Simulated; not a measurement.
**Ta3Sb: further runs on the relaxed cell**

The task here is to estimate one member of a computed series from the others.

Program: an electronic-structure code. Level of theory: DFT PBE, scalar-relativistic, plane waves, PAW. These are calculated values, not measurements.

1 further run of the same task is left out (set aside as unsound or not needed).

### The starting structure

Symmetry: Pm-3n, No. 223, cubic system. Conventional cell: a = 5.298 Å, b = 5.298 Å, c = 5.298 Å, α = 90.00°, β = 90.00°, γ = 90.00°. Around Ta (site symmetry -4m2) lie 2 Ta at 2.65 Å and 4 Sb at 2.96 Å. Sb (site symmetry m-3) has 12 Ta at 2.96 Å as nearest neighbours.

As a file:

```
CELL_PARAMETERS angstrom
5.29767 0.00000 0.00000
0.00000 5.29767 0.00000
0.00000 0.00000 5.29767
ATOMIC_POSITIONS crystal
Ta 0.25000 0.00000 0.50000
Ta 0.50000 0.75000 0.00000
Ta 0.75000 0.00000 0.50000
Ta 0.50000 0.25000 0.00000
Ta 0.00000 0.50000 0.75000
Ta 0.00000 0.50000 0.25000
Sb 0.00000 0.00000 0.00000
Sb 0.50000 0.50000 0.50000
```

This cell was relaxed beforehand with the same method: volume 18.59 Å³/atom, gap on the mesh none (metal).

Set-up of the first run:

Contents of input.yaml:

```yaml
crystal:
  lattice:
    - [5.2976735645, 0.0, 0.0]
    - [0.0, 5.2976735645, 0.0]
    - [0.0, 0.0, 5.2976735645]
  atoms:
    - { symbol: Ta, position: [0.25, 0.0, 0.5] }
    - { symbol: Ta, position: [0.5, 0.75, 0.0] }
    - { symbol: Ta, position: [0.75, 0.0, 0.5] }
    - { symbol: Ta, position: [0.5, 0.25, 0.0] }
    - { symbol: Ta, position: [0.0, 0.5, 0.75] }
    - { symbol: Ta, position: [0.0, 0.5, 0.25] }
    - { symbol: Sb, position: [0.0, 0.0, 0.0] }
    - { symbol: Sb, position: [0.5, 0.5, 0.5] }
basis:
  ecutwfc: 420
kpoints:
  mp_grid: { grid: [8, 8, 8] }
hamiltonian:
  xc: pbesol
scf:
  occupations: { method: gaussian, width: 0.1 }
output:
  forces: true
  stress: true
  eigenvalues: true
relax:
  adjacent_minimum: "off"
  f_tol: 0.005
  max_steps: 50
  cell: { stress_tol: 0.05 }
```

Launch:

```
$ dft run input.yaml --threads 2 --pin off --max-ram 5120MiB --backend cpu --events-out ev --progress --plain --runs-dir out
```

Steps of the session up to this table: Relaxing with PBEsol; The cell under PBE+D3(BJ); Relaxing with LDA; Relaxing with r2SCAN.

One of the session's tables, all rows but one given; the rest of the session is left out.

It belongs to the step «One structure, several functionals». 

| functional | a (Å) | b (Å) | c (Å) | volume (Å³/atom) |
| --- | --- | --- | --- | --- |
| PBE | 5.298 | 5.298 | 5.298 | 18.59 |
| PBEsol | 5.239 | 5.239 | 5.239 | 17.98 |
| PBE+D3(BJ) | ? | ? | ? | ? |
| LDA | 5.200 | 5.200 | 5.200 | 17.58 |
| r2SCAN | 5.270 | 5.270 | 5.270 | 18.29 |

**Question.** Estimate the row for PBE+D3(BJ).

**Answer.** a (Å): 5.242; b (Å): 5.242; c (Å): 5.242; volume (Å³/atom): 18.00. In the column «a (Å)» it lies between PBEsol (5.239) and r2SCAN (5.270).

Wall-clock times with 8 atoms in the input, where recorded: PBEsol cell relaxation, 47 s; PBE+D3(BJ) cell relaxation, 48 s; LDA cell relaxation, 54 s; r2SCAN cell relaxation, 99 s. They ran on 2 threads of Arm Neoverse V2. Each time covers all that its run computed. The hosts were shared with other jobs. The program was a development build.
